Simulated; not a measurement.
## Ni3Sn4: input and output of an SCF run

System: Ni3Sn4, the coordinates of a database entry, unrelaxed (space group C2/m); the cell holds 7 atoms. Forces or pressure are large there, so the entry is far from the computed equilibrium and may be faulty or of a sample under other conditions. Source: COD entry 1538792; the sample's temperature and pressure aren't taken into account, and it need not be the stable phase.

All numbers below come from a development build ahead of 0.2.0, DFT, PBE, PAW, plane waves, scalar-relativistic.

Input file:

```yaml
crystal:
  lattice:
    - [6.1115, -2.0305, 0.0]
    - [6.1115, 2.0305, 0.0]
    - [-1.23551, 0.0, 5.03771]
  atoms:
    - { symbol: Ni, position: [0.22, 0.22, 0.35], spin: 2.0, spin_axis: [0.0, 0.0, 2.0] }
    - { symbol: Ni, position: [0.78, 0.78, 0.65], spin: 2.0, spin_axis: [0.0, 0.0, -2.0] }
    - { symbol: Sn, position: [0.18, 0.18, 0.8] }
    - { symbol: Sn, position: [0.82, 0.82, 0.2] }
    - { symbol: Ni, position: [0.0, 0.0, 0.0], spin: 2.0, spin_axis: [0.0, 0.0, -2.0] }
    - { symbol: Sn, position: [0.428, 0.428, 0.675] }
    - { symbol: Sn, position: [0.572, 0.572, 0.325] }
hamiltonian:
  xc: pbe
  pseudopotentials: { kind: paw }
  noncollinear_xc: multicollinear
basis:
  ecutwfc: 420
kpoints:
  mp_grid: { grid: [3, 3, 3] }
scf:
  occupations: { method: gaussian, width: 0.05 }
  lower_state_search: "off"
  max_iter: 150
output:
  forces: true
  stress: true
magnetization:
  noncollinear: true
```

Command:
```sh
dft run input.yaml --threads 4 --pin off --max-ram 9216MiB --backend cpu --events-out ev --progress --plain --runs-dir out
```

Output (shortened):

```
Pseudopotentials: kind: paw
Pseudopotential: Ni, paw, valence charge 18, recommended cutoff 420 eV (normal), Ni.paw
Pseudopotential: Sn, paw, valence charge 14, recommended cutoff 420 eV (normal), Sn.paw
Functional definition: PBE
Crystal: 7 atoms, lattice volume = 125.030 Å³
Basis set: ecut = 420 eV, 2451 PW (Γ), exchange–correlation on 90×90×72 points (8 copies of the dense FFT grid, shifted against one another)
Bands: 132, of which v1, the nominal top of the filled ones, is band 110 counted from 1 (109 counted from 0)
Symmetry: 2 space group operations + 2 with time reversal
Moments: of one size on atoms that these operations exchange, one fixing the others by the rotation that the starting moments gave each, and all in one plane where the starting moments lie in one or along one axis (crystal.symmetry.detect: false holds none)
k-points: 10 of 27 (time reversal used)
Non-local potential: Ni, projectors of the file, l = 0: 3, l = 1: 2, l = 2: 3, l = 3: 1
Non-local potential: Sn, projectors of the file, l = 0: 2, l = 1: 2, l = 2: 2, l = 3: 2
Initial density: superposition of atomic densities (chi_scale 0.1, normalization cell)
Starting moments: Σ|m| = 6 μB on 3 of 7 sites
Initial wavefunctions: pseudopotential atomic-orbital guess
Functional: x = pbe(κ = 0.804, μ = 0.2195149727645171), c = pbe(β = 0.06672455060314922)
SCF iter   1: F=—  HF=-41620.304984 eV  |F-HF|=—  |Δ(HF+E_count)|=         —  Δρ=2.36e-1  dr2=3.55e1  dr2_m=1.60e1  ethr=3.10e-3  |M|=2.67e-1 ∫|m|=9.97e-1 μB  |m|>n=0.0e0 m-floor=0.0e0 τ_xc=0.0e0  β_m=0.30  ⟨swp⟩=5.3  Hψ=4883  notcnv=0  defer=33
preconditioner: auto → Kerker (q_TF=auto, 2.671 Å⁻¹)  [metal: Δε(μ)=0.035 eV  Ē_g=15.483 eV  σ=0.050 eV  W_gap=0.37  n_scr=36 (ndim 8)  ℏωp=30.8 eV  f_vac=0.000  D(μ)=4.85/eV (n_scr^D=36)]
spin=Noncollinear: Kerker preconditioning applied to the charge; magnetization (m_x, m_y, m_z) channels mix plain (no charge-response kernel on spin).
SCF iter   2: F=—  HF=-41617.754014 eV  |F-HF|=—  |Δ(HF+E_count)|=    2.55e0  Δρ=1.39e-1  dr2=3.25e0  dr2_m=5.56e0  ethr=3.10e-3  |M|=3.72e-1 ∫|m|=1.55e0 μB  |m|>n=0.0e0 m-floor=0.0e0 τ_xc=0.0e0  β_m=0.30  ⟨swp⟩=3.4  Hψ=2755  notcnv=0  defer=158
SCF iter   3: F=—  HF=-41617.458004 eV  |F-HF|=—  |Δ(HF+E_count)|=   2.96e-1  Δρ=1.21e-1  dr2=4.37e0  dr2_m=4.16e0  ethr=2.96e-3  |M|=1.73e-1 ∫|m|=1.11e0 μB  |m|>n=0.0e0 m-floor=0.0e0 τ_xc=0.0e0  β_m=0.30  ⟨swp⟩=2.1  Hψ=1922  notcnv=0  defer=154
SCF iter   4: F=—  HF=-41616.956905 eV  |F-HF|=—  |Δ(HF+E_count)|=   5.01e-1  Δρ=7.70e-2  dr2=4.33e0  dr2_m=1.70e0  ethr=2.96e-3  |M|=4.38e-1 ∫|m|=1.27e0 μB  |m|>n=0.0e0 m-floor=0.0e0 τ_xc=0.0e0  β_m=0.30  ⟨swp⟩=3.5  Hψ=1766  notcnv=0  defer=154
SCF iter   5: F=—  HF=-41616.966906 eV  |F-HF|=—  |Δ(HF+E_count)|=   1.00e-2  Δρ=6.11e-2  dr2=1.79e0  dr2_m=1.07e0  ethr=2.96e-3  |M|=2.95e-1 ∫|m|=1.12e0 μB  |m|>n=0.0e0 m-floor=0.0e0 τ_xc=0.0e0  β_m=0.30  ⟨swp⟩=2.1  Hψ=1651  notcnv=0  defer=152
SCF iter   6: F=—  HF=-41616.933326 eV  |F-HF|=—  |Δ(HF+E_count)|=   3.36e-2  Δρ=5.73e-2  dr2=3.92e-2  dr2_m=9.42e-1  ethr=1.63e-3  |M|=1.67e-1 ∫|m|=8.40e-1 μB  |m|>n=0.0e0 m-floor=0.0e0 τ_xc=0.0e0  β_m=0.30  ⟨swp⟩=2.0  Hψ=1537  notcnv=0  defer=152
Mixer restart at iter 6: flushing history
spin-set hold released at iteration 6 (site moments contracting): the magnetisation degrees of freedom join the quasi-Newton model from the next iteration; the mixer history was flushed
[... 6 iterations left out ...]
SCF iter  13: F=—  HF=-41617.088773 eV  |F-HF|=—  |Δ(HF+E_count)|=   8.45e-4  Δρ=4.84e-4  dr2=4.40e-4  dr2_m=3.43e-5  ethr=1.14e-5  |M|=4.64e-3 ∫|m|=1.40e-2 μB  |m|>n=0.0e0 m-floor=0.0e0 τ_xc=0.0e0  β_m=0.56  ⟨swp⟩=1.9  Hψ=1455  notcnv=0  defer=152
SCF iter  14: F=—  HF=-41617.088831 eV  |F-HF|=—  |Δ(HF+E_count)|=   5.81e-5  Δρ=4.84e-4  dr2=2.39e-4  dr2_m=1.16e-5  ethr=4.00e-7  |M|=3.44e-3 ∫|m|=7.68e-3 μB  |m|>n=0.0e0 m-floor=0.0e0 τ_xc=0.0e0  β_m=0.78  ⟨swp⟩=2.0  Hψ=1537  notcnv=0  defer=152
SCF iter  15: F=—  HF=-41617.088854 eV  |F-HF|=—  |Δ(HF+E_count)|=   2.30e-5  Δρ=1.10e-4  dr2=2.29e-5  dr2_m=1.74e-6  ethr=2.17e-7  |M|=1.49e-3 ∫|m|=2.76e-3 μB  |m|>n=0.0e0 m-floor=0.0e0 τ_xc=0.0e0  β_m=0.86  ⟨swp⟩=2.0  Hψ=1556  notcnv=0  defer=152
SCF iter  16: F=—  HF=-41617.088902 eV  |F-HF|=—  |Δ(HF+E_count)|=   4.80e-5  Δρ=2.02e-4  dr2=3.88e-5  dr2_m=1.56e-7  ethr=2.08e-8  |M|=3.49e-4 ∫|m|=6.47e-4 μB  |m|>n=0.0e0 m-floor=0.0e0 τ_xc=0.0e0  β_m=0.86  ⟨swp⟩=2.7  Hψ=2207  notcnv=0  defer=152
SCF iter  17: F=—  HF=-41617.088900 eV  |F-HF|=—  |Δ(HF+E_count)|=   2.40e-6  Δρ=5.95e-5  dr2=3.25e-6  dr2_m=8.96e-8  ethr=2.08e-8  |M|=1.38e-4 ∫|m|=6.63e-4 μB  |m|>n=0.0e0 m-floor=0.0e0 τ_xc=0.0e0  β_m=0.77  ⟨swp⟩=2.0  Hψ=1505  notcnv=0  defer=152
SCF iter  18: F=—  HF=-41617.088900 eV  |F-HF|=—  |Δ(HF+E_count)|=   1.08e-7  Δρ=4.03e-5  dr2=1.79e-6  dr2_m=2.78e-8  ethr=2.95e-9  |M|=1.95e-5 ∫|m|=3.55e-4 μB  |m|>n=0.0e0 m-floor=0.0e0 τ_xc=0.0e0  β_m=0.69  ⟨swp⟩=2.0  Hψ=1534  notcnv=0  defer=152
SCF iter  19: F=—  HF=-41617.088899 eV  |F-HF|=—  |Δ(HF+E_count)|=   9.56e-8  Δρ=1.92e-5  dr2=3.55e-7  dr2_m=2.02e-8  ethr=1.62e-9  |M|=3.56e-7 ∫|m|=2.74e-4 μB  |m|>n=0.0e0 m-floor=0.0e0 τ_xc=0.0e0  β_m=0.64  ⟨swp⟩=2.0  Hψ=1494  notcnv=0  defer=152
iter 20 did not close the SCF: its close was put off for a magnetic moment that had not settled (scf_convergence_deferred on its scf_iter line)
SCF iter  20: F=-41617.088899 eV  HF=-41617.088899 eV  |F-HF|=4.91e-8  |Δ(HF+E_count)|=   7.20e-9  Δρ=8.07e-6  dr2=5.59e-8  dr2_m=6.05e-9  ethr=9.09e-11  |M|=1.05e-5 ∫|m|=1.38e-4 μB  |m|>n=0.0e0 m-floor=0.0e0 τ_xc=0.0e0  β_m=0.63  ⟨swp⟩=3.0  Hψ=4662  notcnv=0
SCF iter  21: F=—  HF=-41617.088899 eV  |F-HF|=—  |Δ(HF+E_count)|=   3.29e-9  Δρ=1.03e-5  dr2=1.05e-7  dr2_m=1.11e-9  ethr=5.08e-11  |M|=1.13e-5 ∫|m|=4.93e-5 μB  |m|>n=0.0e0 m-floor=0.0e0 τ_xc=0.0e0  β_m=0.46  ⟨swp⟩=2.0  Hψ=1538  notcnv=0  defer=152
iter 22 did not close the SCF: its close was put off for a magnetic moment that had not settled (scf_convergence_deferred on its scf_iter line)
SCF iter  22: F=-41617.088899 eV  HF=-41617.088899 eV  |F-HF|=1.47e-8  |Δ(HF+E_count)|=   6.02e-9  Δρ=3.90e-6  dr2=1.59e-8  dr2_m=2.18e-10  ethr=5.08e-11  |M|=1.07e-5 ∫|m|=1.72e-5 μB  |m|>n=0.0e0 m-floor=6.9e-6 τ_xc=0.0e0  β_m=0.50  ⟨swp⟩=2.0  Hψ=3692  notcnv=0
SCF iter  23: F=-41617.088899 eV  HF=-41617.088899 eV  |F-HF|=9.46e-10  |Δ(HF+E_count)|=  8.88e-10  Δρ=9.96e-7  dr2=1.19e-9  dr2_m=9.26e-11  ethr=1.44e-11  |M|=9.68e-6 ∫|m|=1.41e-5 μB  |m|>n=0.0e0 m-floor=3.4e-6 τ_xc=0.0e0  ⟨swp⟩=2.0  Hψ=2644  notcnv=0
WARN: the starting moments were not kept: the SCF closed with an absolute magnetisation of 1.4e-5 μB, where they sum to 6 μB in size (3 sites). That is at most 0.1 of that sum. Measured as dr2_m measures the in/out step, that magnetisation stands 6.3e-11 eV from none, at or under the dr2_threshold of 1.0e-7 eV: it is no larger than a step whose dr2_m would equal this threshold. The system may hold no moment; this SCF shows only that its start led to no more than that. [...]
SCF 1 converged in 23 iterations: F = -41617.088899 eV  dr2 = 1.19e-9
  greatest PAW one-centre occupation: 1.001 electrons in one spin orbital (limit 2), on the Ni atom at site 0 (counted from 0), in its partial waves of l = 1
SCF converged after 23 iterations
Stability not checked: this state was not tested for a lower state beside it, because this non-collinear magnet's GGA is evaluated by the locally collinear projection, under which the energy is not smooth in the magnetisation (locally_collinear_gga; see scf.lower_state_search)
Magnetization: |M| = 0.0000 μB,  M = (+0.0000, +0.0000, -0.0000) μB
Absolute magnetization: 0.0000 μB (∫|m|, with the PAW one-centre terms)
Moment direction: held on its axis by an average over the rotations of spin about it
  site 0: m = (+0.0000, +0.0000, -0.0000) μB, |m| = 0.0000 μB  (R = 1.03 Å)
  site 1: m = (+0.0000, +0.0000, -0.0000) μB, |m| = 0.0000 μB  (R = 1.03 Å)
  site 2: m = (+0.0000, +0.0000, -0.0000) μB, |m| = 0.0000 μB  (R = 1.03 Å)
  site 3: m = (+0.0000, +0.0000, -0.0000) μB, |m| = 0.0000 μB  (R = 1.03 Å)
  site 4: m = (+0.0000, +0.0000, -0.0000) μB, |m| = 0.0000 μB  (R = 1.09 Å)
  site 5: m = (+0.0000, +0.0000, +0.0000) μB, |m| = 0.0000 μB  (R = 1.09 Å)
  site 6: m = (+0.0000, +0.0000, +0.0000) μB, |m| = 0.0000 μB  (R = 1.09 Å)
Free energy (F): -41617.088899 eV
Harris-Foulkes:  -41617.088899 eV  (|F-HF|=9.46e-10)
Internal energy: -41617.082856 eV  (E = F + TS)
E sigma→0 (E₀):  -41617.085878 eV
Entropy (-TS):   -0.006044 eV (-0.863 meV/atom)
Fermi energy:    14.418434 eV
--- Per-component energies (eV) ---
  E_band       = -1177.960477
  E_kinetic    = 1610.517541
  E_local      = -16397.272374  (includes V_loc(G=0)·N_el)
  E_nonlocal   = 1793.785682
  E_hartree    = 7784.737405
  E_xc         = -1785.468544
  E_vxc        = -714.573362  (∫ρ·V_xc dr)
  E_paw        = -21459.077542  (= ΣΔE_a)
  E_vpaw       = -3039.892155  (= ΣTr[D̂ρ^β])
  E_aug_tail   = 0.001492  (compensation charges beyond the density's cutoff)
  E_ewald      = -13164.306515
  E_smearing   = -0.006044  (= −TS)
  E_closure    = 0.000000  (closes the sum)
  Σ components = -41617.088899   (vs F -41617.088899, Δ=0.00e0)
--- Forces (eV/Å), atoms counted from 1 ---
  atom   1  Ni    -0.37528394    -0.00000000    -0.99037670
  atom   2  Ni     0.37528509     0.00000000     0.99038013
  atom   3  Sn    -1.14354788     0.00000000     1.13626751
  atom   4  Sn     1.14354745    -0.00000000    -1.13626688
  atom   5  Ni    -0.00000075    -0.00000000    -0.00000034
  atom   6  Sn    -0.14350105     0.00000000     0.89342630
  atom   7  Sn     0.14350195    -0.00000000    -0.89342665
  max |Σ_I F_I| component: 3.36e-6 eV/Å
--- Stress (GPa, compression-positive) ---
        4.394129      -0.000000      -2.406985
       -0.000000       6.127281       0.000000
       -2.406985       0.000000       2.696852
  P = ⅓ Tr σ = 4.4061 GPa (44.061 kbar)
```

The program warns that the starting moments weren't kept.

The run took 30 s on 4 threads of Intel(R) Xeon(R) Processor @ 2.70GHz, with other jobs on the host, peak memory 1.2 GiB.
